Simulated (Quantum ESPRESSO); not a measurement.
# MgSe (Fm-3m) in Quantum ESPRESSO: further runs

The runs below take MgSe through band structure, equation of state, real-space fields, with PBE+rVV10, PBEsol, vdW-DF-C09.

Everything below comes from runs of Quantum ESPRESSO 7.5. Logs are shortened: lines on timing, memory, paths and dates and some standing lists are left out, and cuts for length are marked.

### Step 1. Starting point

Symmetry: Fm-3m, No. 225, cubic system. Conventional cell: a = 5.451 Å, b = 5.451 Å, c = 5.451 Å, α = 90.00°, β = 90.00°, γ = 90.00°. Se (site symmetry m-3m) has 6 Mg at 2.73 Å as nearest neighbours. Around Mg (site symmetry m-3m) lie 6 Se at 2.73 Å.

### Step 2. Band structure, PBE+rVV10

File pw.in:

```
&CONTROL
  calculation = 'scf'
  prefix = 'pwscf'
  outdir = './tmp'
  pseudo_dir = './pseudo'
  tprnfor = .true.
  tstress = .true.
  disk_io = 'low'
/
&SYSTEM
  ibrav = 0
  nat = 2
  ntyp = 2
  ecutwfc = 52
  ecutrho = 414
  nbnd = 14
  input_dft = 'sla+pw+pbx+pbc+vv10'
  occupations = 'smearing'
  smearing = 'fd'
  degauss = 0.00367493
/
&ELECTRONS
  conv_thr = 4d-10
  electron_maxstep = 120
  mixing_beta = 0.5
  startingwfc = 'random'
/
ATOMIC_SPECIES
Se    78.9710 se_pbe_v1.uspp.F.UPF
Mg    24.3050 mg_pbe_v1.4.uspp.F.UPF
CELL_PARAMETERS bohr
   0.0000000000    5.1504485527    5.1504485527
   5.1504485527    0.0000000000    5.1504485527
   5.1504485527    5.1504485527    0.0000000000
ATOMIC_POSITIONS bohr
Se     5.1504485527    5.1504485527    5.1504485527
Mg     0.0000000000    0.0000000000    0.0000000000
K_POINTS automatic
8 8 8 0 0 0
```

File pp_density.in:

```
&INPUTPP
  prefix = 'pwscf'
  outdir = './tmp'
  filplot = 'density.dat'
  plot_num = 0
/
&PLOT
  nfile = 1
  filepp(1) = 'density.dat'
  iflag = 3
  output_format = 6
  fileout = 'density.cube'
/
```

File pp_potential.in:

```
&INPUTPP
  prefix = 'pwscf'
  outdir = './tmp'
  filplot = 'potential.dat'
  plot_num = 11
/
&PLOT
  nfile = 1
  filepp(1) = 'potential.dat'
  iflag = 3
  output_format = 6
  fileout = 'potential.cube'
/
```

File bands.in:

```
&CONTROL
  calculation = 'bands'
  prefix = 'pwscf'
  outdir = './tmp'
  pseudo_dir = './pseudo'
  disk_io = 'low'
  verbosity = 'high'
/
&SYSTEM
  ibrav = 0
  nat = 2
  ntyp = 2
  ecutwfc = 52
  ecutrho = 414
  nbnd = 14
  input_dft = 'sla+pw+pbx+pbc+vv10'
  occupations = 'smearing'
  smearing = 'fd'
  degauss = 0.00367493
/
&ELECTRONS
  conv_thr = 1d-08
  electron_maxstep = 120
  mixing_beta = 0.5
  startingwfc = 'random'
  diago_full_acc = .true.
/
ATOMIC_SPECIES
Se    78.9710 se_pbe_v1.uspp.F.UPF
Mg    24.3050 mg_pbe_v1.4.uspp.F.UPF
CELL_PARAMETERS bohr
   0.0000000000    5.1504485527    5.1504485527
   5.1504485527    0.0000000000    5.1504485527
   5.1504485527    5.1504485527    0.0000000000
ATOMIC_POSITIONS bohr
Se     5.1504485527    5.1504485527    5.1504485527
Mg     0.0000000000    0.0000000000    0.0000000000
K_POINTS crystal
60
 0.0000000000  0.0000000000  0.0000000000 1
 0.0625000000  0.0000000000  0.0625000000 1
 0.1250000000  0.0000000000  0.1250000000 1
 0.1875000000  0.0000000000  0.1875000000 1
 0.2500000000  0.0000000000  0.2500000000 1
 0.3125000000  0.0000000000  0.3125000000 1
 0.3750000000  0.0000000000  0.3750000000 1
 0.4375000000  0.0000000000  0.4375000000 1
 0.5000000000  0.0000000000  0.5000000000 1
 0.5000000000  0.0625000000  0.5625000000 1
 0.5000000000  0.1250000000  0.6250000000 1
 0.5000000000  0.1875000000  0.6875000000 1
 0.5000000000  0.2500000000  0.7500000000 1
 0.4375000000  0.3125000000  0.7500000000 1
 0.3750000000  0.3750000000  0.7500000000 1
 0.3375000000  0.3375000000  0.6750000000 1
 0.3000000000  0.3000000000  0.6000000000 1
 0.2625000000  0.2625000000  0.5250000000 1
 0.2250000000  0.2250000000  0.4500000000 1
 0.1875000000  0.1875000000  0.3750000000 1
 0.1500000000  0.1500000000  0.3000000000 1
 0.1125000000  0.1125000000  0.2250000000 1
 0.0750000000  0.0750000000  0.1500000000 1
 0.0375000000  0.0375000000  0.0750000000 1
 0.0000000000  0.0000000000  0.0000000000 1
 0.0625000000  0.0625000000  0.0625000000 1
 0.1250000000  0.1250000000  0.1250000000 1
 0.1875000000  0.1875000000  0.1875000000 1
 0.2500000000  0.2500000000  0.2500000000 1
 0.3125000000  0.3125000000  0.3125000000 1
 0.3750000000  0.3750000000  0.3750000000 1
 0.4375000000  0.4375000000  0.4375000000 1
 0.5000000000  0.5000000000  0.5000000000 1
 0.5250000000  0.4500000000  0.5250000000 1
 0.5500000000  0.4000000000  0.5500000000 1
 0.5750000000  0.3500000000  0.5750000000 1
 0.6000000000  0.3000000000  0.6000000000 1
 0.6250000000  0.2500000000  0.6250000000 1
 0.5833333333  0.2500000000  0.6666666667 1
 0.5416666667  0.2500000000  0.7083333333 1
 0.5000000000  0.2500000000  0.7500000000 1
 0.5000000000  0.2857142857  0.7142857143 1
 0.5000000000  0.3214285714  0.6785714286 1
 0.5000000000  0.3571428571  0.6428571429 1
 0.5000000000  0.3928571429  0.6071428571 1
 0.5000000000  0.4285714286  0.5714285714 1
 0.5000000000  0.4642857143  0.5357142857 1
 0.5000000000  0.5000000000  0.5000000000 1
 0.4821428571  0.4821428571  0.5357142857 1
 0.4642857143  0.4642857143  0.5714285714 1
 0.4464285714  0.4464285714  0.6071428571 1
 0.4285714286  0.4285714286  0.6428571429 1
 0.4107142857  0.4107142857  0.6785714286 1
 0.3928571429  0.3928571429  0.7142857143 1
 0.3750000000  0.3750000000  0.7500000000 1
 0.6250000000  0.2500000000  0.6250000000 1
 0.5937500000  0.1875000000  0.5937500000 1
 0.5625000000  0.1250000000  0.5625000000 1
 0.5312500000  0.0625000000  0.5312500000 1
 0.5000000000  0.0000000000  0.5000000000 1
```

Potentials or basis: GBRV 1.5 PBE.

The run is started by

```console
> OMP_NUM_THREADS=1 pw.x -in pw.in > pw.out
> OMP_NUM_THREADS=1 pp.x -in pp_density.in > pp_density.out
> OMP_NUM_THREADS=1 pp.x -in pp_potential.in > pp_potential.out
> OMP_NUM_THREADS=1 pw.x -in bands.in > bands.out
```

pw.out:

```text
This program is part of the open-source Quantum ESPRESSO suite
     for quantum simulation of materials; please cite
         "P. Giannozzi et al., J. Phys.:Condens. Matter 21 395502 (2009);
         "P. Giannozzi et al., J. Phys.:Condens. Matter 29 465901 (2017);
         "P. Giannozzi et al., J. Chem. Phys. 152 154105 (2020);
     in publications or presentations arising from this work. More details at

     IMPORTANT: XC functional enforced from input :
     Exchange-correlation= SLA+PW+PBX+PBC+VV10
                           (   1   4   3   4  26   0   0)
     Any further DFT definition will be discarded
     Please, verify this is what you really want

     Message from routine setup:
     using ibrav=0 with symmetry is DISCOURAGED, use correct ibrav instead

     G-vector sticks info
     --------------------
     sticks:   dense  smooth     PW     G-vecs:    dense   smooth      PW
     Sum        1519     757    241                38949    13803    2397

     Using Slab Decomposition

     bravais-lattice index     =            0
     lattice parameter (alat)  =       7.2838  a.u.
     unit-cell volume          =     273.2531 (a.u.)^3
     number of atoms/cell      =            2
     number of atomic types    =            2
     number of electrons       =        16.00
     number of Kohn-Sham states=           14
     kinetic-energy cutoff     =      52.0000  Ry
     charge density cutoff     =     414.0000  Ry
     scf convergence threshold =      4.0E-10
     mixing beta               =       0.5000
     number of iterations used =            8  plain     mixing
     Exchange-correlation= SLA+PW+PBX+PBC+VV10
                           (   1   4   3   4  26   0   0)

     celldm(1)=   7.283834  celldm(2)=   0.000000  celldm(3)=   0.000000
     celldm(4)=   0.000000  celldm(5)=   0.000000  celldm(6)=   0.000000

     crystal axes: (cart. coord. in units of alat)
               a(1) = (   0.000000   0.707107   0.707107 )
               a(2) = (   0.707107   0.000000   0.707107 )
               a(3) = (   0.707107   0.707107   0.000000 )

     reciprocal axes: (cart. coord. in units 2 pi/alat)
               b(1) = ( -0.707107  0.707107  0.707107 )
               b(2) = (  0.707107 -0.707107  0.707107 )
               b(3) = (  0.707107  0.707107 -0.707107 )

     PseudoPot. # 1 for Se read from file:
     se_pbe_v1.uspp.F.UPF
     Pseudo is Ultrasoft + core correction, Zval =  6.0
     Generated by new atomic code, or converted to UPF format
     Using radial grid of  877 points,  6 beta functions with:
                l(1) =   0
                l(2) =   0
                l(3) =   1
                l(4) =   1
                l(5) =   2
                l(6) =   2
     Q(r) pseudized with  8 coefficients,  rinner =    1.300   1.300   1.300
                                                       1.300   1.300

     PseudoPot. # 2 for Mg read from file:
     mg_pbe_v1.4.uspp.F.UPF
     Pseudo is Ultrasoft, Zval = 10.0
     Generated by new atomic code, or converted to UPF format
     Using radial grid of  821 points,  7 beta functions with:
                l(1) =   0
                l(2) =   0
                l(3) =   0
                l(4) =   1
                l(5) =   1
                l(6) =   2
                l(7) =   2
     Q(r) pseudized with  8 coefficients,  rinner =    1.200   1.200   1.200
                                                       1.200   1.200

     atomic species   valence    mass     pseudopotential
     Se                6.00    78.97100     Se( 1.00)
     Mg               10.00    24.30500     Mg( 1.00)

     48 Sym. Ops., with inversion, found

   Cartesian axes

     site n.     atom                  positions (alat units)
         1        Se     tau(   1) = (   0.7071068   0.7071068   0.7071068  )
         2        Mg     tau(   2) = (   0.0000000   0.0000000   0.0000000  )

     number of k points=    29  Fermi-Dirac smearing, width (Ry)=  0.0037
                       cart. coord. in units 2pi/alat
        k(    1) = (   0.0000000   0.0000000   0.0000000), wk =   0.0039062
        k(    2) = (   0.0883883   0.0883883  -0.0883883), wk =   0.0312500
        k(    3) = (   0.1767767   0.1767767  -0.1767767), wk =   0.0312500
        k(    4) = (   0.2651650   0.2651650  -0.2651650), wk =   0.0312500
        k(    5) = (  -0.3535534  -0.3535534   0.3535534), wk =   0.0156250
        k(    6) = (   0.1767767   0.0000000   0.0000000), wk =   0.0234375
[... 21 lines left out ...]
        k(   28) = (  -0.7071068   0.1767767  -0.0000000), wk =   0.0468750
        k(   29) = (  -0.7071068   0.3535534   0.0000000), wk =   0.0234375

     Dense  grid:    38949 G-vectors     FFT dimensions: (  48,  48,  48)

     Smooth grid:    13803 G-vectors     FFT dimensions: (  36,  36,  36)

     Initial potential from superposition of free atoms

     starting charge      15.6997, renormalised to      16.0000

Carrying out rVV10 run using the following parameters:
Nqs =      20    Nr_points =    1024   r_max =   100.000
b_value =  6.30000    beta =  0.00901
     q_mesh =  0.00010000  0.00030000  0.00058939  0.00100810
               0.00161396  0.00249058  0.00375900  0.00559430
               0.00824984  0.01209221  0.01765183  0.02569619
               0.03733578  0.05417739  0.07854596  0.11380545
               0.16482331  0.23864234  0.34545298  0.50000000

Gradients computed in Reciprocal space

     Starting wfcs are random

     Self-consistent Calculation

     iteration #  1     ecut=    52.00 Ry     beta= 0.50
     Davidson diagonalization with overlap
     ethr =  1.00E-02,  avg # of iterations =  7.6

     Threshold (ethr) on eigenvalues was too large:
     Diagonalizing with lowered threshold

     Davidson diagonalization with overlap
     ethr =  8.62E-04,  avg # of iterations =  1.0

     total energy              =    -168.93031156 Ry
     estimated scf accuracy    <       0.14330646 Ry
[... 43 lines left out ...]
     iteration #  8     ecut=    52.00 Ry     beta= 0.50
     Davidson diagonalization with overlap
     ethr =  2.77E-12,  avg # of iterations =  5.9

     End of self-consistent calculation

          k = 0.0000 0.0000 0.0000 (  1759 PWs)   bands (ev):

   -69.0308 -35.7981 -35.7981 -35.7981  -6.7655   6.1970   6.1970   6.1970
     8.7199  13.5490  13.5490  13.5490  16.1581  16.1582

          k = 0.0884 0.0884-0.0884 (  1747 PWs)   bands (ev):
[... 16 lines left out ...]
   -69.0307 -35.8017 -35.7985 -35.7985  -5.6298   1.2044   5.6078   5.6078
     9.9305  12.2517  12.2517  14.7833  17.5475  20.0042

          k = 0.1768 0.0000 0.0000 (  1740 PWs)   bands (ev):

   -69.0308 -35.7986 -35.7983 -35.7983  -6.5870   4.9908   5.8392   5.8392
    10.1124  12.5422  13.7448  14.2398  14.2398  16.4199

          k = 0.2652 0.0884-0.0884 (  1739 PWs)   bands (ev):
[... 21 lines left out ...]
   -69.0307 -35.8003 -35.7988 -35.7983  -6.0319   2.6487   4.9024   5.8840
    11.0334  12.4852  12.9520  13.7477  15.3717  17.3145

          k = 0.0000-0.1768 0.1768 (  1747 PWs)   bands (ev):

   -69.0308 -35.7992 -35.7985 -35.7982  -6.4213   4.0112   5.4201   6.1127
    10.6335  12.8471  13.5307  13.7460  14.1598  16.2876

          k = 0.3536 0.0000 0.0000 (  1716 PWs)   bands (ev):

   -69.0308 -35.7997 -35.7988 -35.7988  -6.1161   3.4253   5.1456   5.1456
    10.2110  11.2136  13.5736  15.7570  15.7570  17.1688

          k = 0.4419 0.0884-0.0884 (  1728 PWs)   bands (ev):
[... 11 lines left out ...]
   -69.0307 -35.8010 -35.7998 -35.7988  -5.4413   1.9446   3.4157   5.1626
    10.0973  13.0426  13.7217  15.0979  16.9197  17.7395

          k = 0.0000-0.3536 0.3536 (  1742 PWs)   bands (ev):

   -69.0307 -35.8007 -35.7996 -35.7985  -5.6886   2.2843   3.7431   5.5584
    10.9395  12.9793  13.2528  13.6905  15.9856  18.8864

          k = 0.5303-0.0000 0.0000 (  1728 PWs)   bands (ev):

   -69.0307 -35.8009 -35.7993 -35.7993  -5.5685   2.3115   4.5959   4.5959
     8.5856  10.3495  16.1355  17.3743  17.3743  18.2197

          k =-0.0884-0.6187 0.6187 (  1722 PWs)   bands (ev):

   -69.0307 -35.8011 -35.7996 -35.7993  -5.3651   2.0808   3.8927   4.5360
     8.5887  10.7666  16.3978  16.4475  18.0908  20.4900

          k = 0.0000-0.5303 0.5303 (  1730 PWs)   bands (ev):

   -69.0307 -35.8008 -35.8002 -35.7991  -5.3118   2.3854   2.8258   4.7474
     9.1821  12.4097  15.1160  15.9817  16.5825  18.9806

          k =-0.7071 0.0000 0.0000 (  1724 PWs)   bands (ev):

   -69.0307 -35.8013 -35.7995 -35.7995  -5.3100   1.8943   4.3959   4.3959
     7.9493  10.0557  17.8754  18.3470  18.3470  18.8578

          k = 0.3536 0.1768 0.0000 (  1727 PWs)   bands (ev):

   -69.0307 -35.8002 -35.7990 -35.7985  -5.9913   2.8951   4.6379   5.4856
    11.0244  12.1445  12.4286  14.5959  15.6862  18.6270

          k =-0.2652-0.4419 0.6187 (  1732 PWs)   bands (ev):
[... 16 lines left out ...]
   -69.0307 -35.8008 -35.8000 -35.7992  -5.3361   2.2804   3.2261   4.3072
    10.0449  12.5871  13.6467  15.4410  17.6381  19.2720

          k = 0.0000-0.3536 0.5303 (  1725 PWs)   bands (ev):

   -69.0307 -35.8007 -35.8002 -35.7990  -5.3913   2.3109   3.0797   4.6329
    10.6162  12.5308  13.8165  14.8485  17.4171  17.9518

          k =-0.7071 0.1768-0.0000 (  1722 PWs)   bands (ev):

   -69.0307 -35.8011 -35.7997 -35.7995  -5.2916   2.1412   3.8185   3.9524
     9.0762  11.1732  15.3710  16.5089  18.5783  20.5396

          k =-0.7071 0.3536 0.0000 (  1744 PWs)   bands (ev):

   -69.0307 -35.8004 -35.8004 -35.7995  -5.2729   2.8446   2.8446   3.6166
    10.7133  13.1309  13.6928  13.6928  19.2767  19.2767

     the Fermi energy is     7.0980 ev

!    total energy              =    -168.95178054 Ry
     estimated scf accuracy    <          3.1E-10 Ry
     smearing contrib. (-TS)   =      -0.00000000 Ry
     internal energy E=F+TS    =    -168.95178054 Ry

     The total energy is F=E-TS. E is the sum of the following terms:
     one-electron contribution =    -101.59721704 Ry
     hartree contribution      =      52.44836159 Ry
     xc contribution           =     -46.57540127 Ry
     ewald contribution        =     -73.22752383 Ry

     convergence has been achieved in   8 iterations

     Forces acting on atoms (cartesian axes, Ry/au):

     atom    1 type  1   force =    -0.00000000    0.00000000    0.00000000
     atom    2 type  2   force =     0.00000000   -0.00000000   -0.00000000

     Total force =     0.000000     Total SCF correction =     0.000000

     Computing stress (Cartesian axis) and pressure

          total   stress  (Ry/bohr**3)                   (kbar)     P=        5.34
   0.00003632  -0.00000000  -0.00000000            5.34       -0.00       -0.00
  -0.00000000   0.00003632  -0.00000000           -0.00        5.34       -0.00
  -0.00000000  -0.00000000   0.00003632           -0.00       -0.00        5.34

=------------------------------------------------------------------------------=
   JOB DONE.
=------------------------------------------------------------------------------=
```

It took 67 s on 1 thread of Arm Neoverse V2, shared host; peak memory 0.19 GiB.

Results:

```yaml
Free_energy: -2298.7061 eV
Pressure: 0.5 GPa
Band_gap_on_the_k_mesh: 1.75 eV, indirect (least direct gap 2.52 eV)
Band_gap_along_the_path: 1.75 eV, indirect (least direct gap 2.52 eV)
```

Levels at the corners of the path, in eV from the valence-band top:
| point | band 4 | band 5 | band 6 | band 7 | band 8 | band 9 | band 10 | band 11 | band 12 | band 13 |
| --- | --- | --- | --- | --- | --- | --- | --- | --- | --- | --- |
| Γ | -41.99 | -12.96 | 0.00 | 0.00 | 0.00 | 2.52 | 7.35 | 7.35 | 7.35 | 9.96 |
| X | -42.00 | -11.51 | -4.30 | -1.80 | -1.80 | 1.75 | 3.86 | 11.68 | 12.15 | 12.15 |
| W | -42.00 | -11.47 | -3.35 | -3.35 | -2.58 | 4.52 | 6.93 | 7.50 | 7.50 | 13.08 |
| K | -42.00 | -11.51 | -3.81 | -3.37 | -1.45 | 2.99 | 6.21 | 8.92 | 9.78 | 10.39 |
| Γ | -41.99 | -12.96 | 0.00 | 0.00 | 0.00 | 2.52 | 7.35 | 7.35 | 7.35 | 9.96 |
| L | -42.00 | -11.83 | -4.99 | -0.59 | -0.59 | 3.73 | 6.05 | 6.05 | 8.59 | 11.35 |
| U | -42.00 | -11.51 | -3.81 | -3.37 | -1.45 | 2.99 | 6.21 | 8.92 | 9.78 | 10.39 |
| W | -42.00 | -11.47 | -3.35 | -3.35 | -2.58 | 4.52 | 6.93 | 7.50 | 7.50 | 13.08 |
| L | -42.00 | -11.83 | -4.99 | -0.59 | -0.59 | 3.73 | 6.05 | 6.05 | 8.59 | 11.35 |
| K | -42.00 | -11.51 | -3.81 | -3.37 | -1.45 | 2.99 | 6.21 | 8.92 | 9.78 | 10.39 |
| U | -42.00 | -11.51 | -3.81 | -3.37 | -1.45 | 2.99 | 6.21 | 8.92 | 9.78 | 10.39 |
| X | -42.00 | -11.51 | -4.30 | -1.80 | -1.80 | 1.75 | 3.86 | 11.68 | 12.15 | 12.15 |

Caveat: rVV10's parameter b was fitted to another functional.

(Continued in part 2 of 2.)
